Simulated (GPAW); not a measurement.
CsPbCl3:

```
Pb Cs Cl
1.0
     5.60500    0.00000    0.00000
     0.00000    5.60500    0.00000
     0.00000    0.00000    5.60500
Pb Cs Cl
1 1 3
Cartesian
  2.8025 2.8025 2.8025
  0.0000 0.0000 0.0000
  2.8025 0.0000 2.8025
  0.0000 2.8025 2.8025
  2.8025 2.8025 0.0000
```

| Item | Value |
| --- | --- |
| Program | GPAW 26.7.0 |
| Task | relaxation of cell and atoms |
| Functional | RPBE |
| Potentials or basis | the program's PAW data sets (release 1.2.1) made for this functional |
| Cutoff | 600 eV |
| Basis | pw |
| k mesh | 5 × 5 × 5 |
| Occupations | fermi-dirac, width 0.05 eV |
| Spin | no spin polarisation |

At the start: pressure 3.1 GPa; volume 35.22 Å³/atom.

Where does the relaxation end?

Over 4 steps the energy falls by 43.2 meV/atom and the volume is 39.89 Å³/atom (+13.3 %); space group Pm-3m (No. 221, to 0.05 Å).

The path:
```tsv
step	energy change (eV)	largest force (eV/Å)	pressure (GPa)	volume (Å³)
1	0.0000	0.0000	3.14	176.09
2	-0.0203	0.0000	2.96	177.13
3	-0.2119	0.0000	0.32	196.66
4	-0.2161	0.0000	0.04	199.47
```

Final structure:
```
Pb Cs Cl
1.0
     5.84283    0.00000    0.00000
     0.00000    5.84283    0.00000
     0.00000    0.00000    5.84283
Pb Cs Cl
1 1 3
Direct
  0.50000 0.50000 0.50000
  0.00000 0.00000 0.00000
  0.50000 0.00000 0.50000
  0.00000 0.50000 0.50000
  0.50000 0.50000 0.00000
```

Caveat: the real-space grid changes only in steps as the cell moves.

Timing: the RPBE cell relaxation behind this (5 atoms in its input) took 2.5 min (wall time) on one thread of Arm Neoverse V2. The host was shared with other jobs, which can slow a run.
